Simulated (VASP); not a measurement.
# AlAs: optical spectrum of independent particles, by functional and spin-orbit coupling

AlAs, F-43m (no. 216), 2 atoms in the cell.

| Functional | Spin-orbit coupling | ε at zero frequency, electronic | Refractive index at 1064 nm | Direct gap on the mesh (eV) |
|---|---|---|---|---|
| PBE | no | 9.99 | 3.28 | 2.06 |
| LDA | no | 10.45 | 3.37 | 1.88 |
| PBEsol | no | 10.30 | 3.34 | 1.98 |
| r2SCAN | no | 8.44 | 2.98 | 2.71 |
| TB-mBJ | no | 7.83 | 2.87 | 2.98 |
| AM05 | no | 10.08 | 3.30 | 2.04 |
| PBE | yes | 10.00 | 3.29 | 1.96 |
| TB-mBJ | yes | 7.84 | 2.87 | 2.89 |

Limits: The pull between electron and hole is left out; rows 1, 2, 3, 4, 6, 7: the onset follows the functional's gap, which semilocal functionals usually make too small.

## Input of the first row

INCAR:
```
SYSTEM = AlAs
PREC = Accurate ; ENCUT = 280
ISMEAR = 0 ; SIGMA = 0.02
EDIFF = 1E-7 ; LASPH = .TRUE.
KPAR = 4 ; LWAVE = .TRUE.
LCHARG = .FALSE. ; LOPTICS = .TRUE.
ALGO = Normal ; NBANDS = 20
NEDOS = 2000 ; CSHIFT = 0.1
GGA = PE
```

KPOINTS:
```
k-points
0
Gamma
  10 10 10
```

POSCAR:
```
AlAs
1.0
    0.0000000000      2.8304000000      2.8304000000
    2.8304000000      0.0000000000      2.8304000000
    2.8304000000      2.8304000000      0.0000000000
As Al
1 1
Direct
    0.7500000000      0.7500000000      0.7500000000
    0.0000000000      0.0000000000      0.0000000000
```

Commands:
```
cat potpaw_PBE.64/As/POTCAR potpaw_PBE.64/Al/POTCAR > POTCAR
mpirun -np 4 vasp_std > vasp.out
```

Changes of row 7 against the first:
```
- NBANDS = 20
+ NBANDS = 40
+ LSORBIT = True
+ MAGMOM = 6*0
+ GGA_COMPAT = False
- mpirun -np 4 vasp_std > vasp.out
+ mpirun -np 4 vasp_ncl > vasp.out
```

VASP 6.6.1 took 6.7 s on 4 cores (AMD EPYC 9R14 (Zen 4)), a shared host.
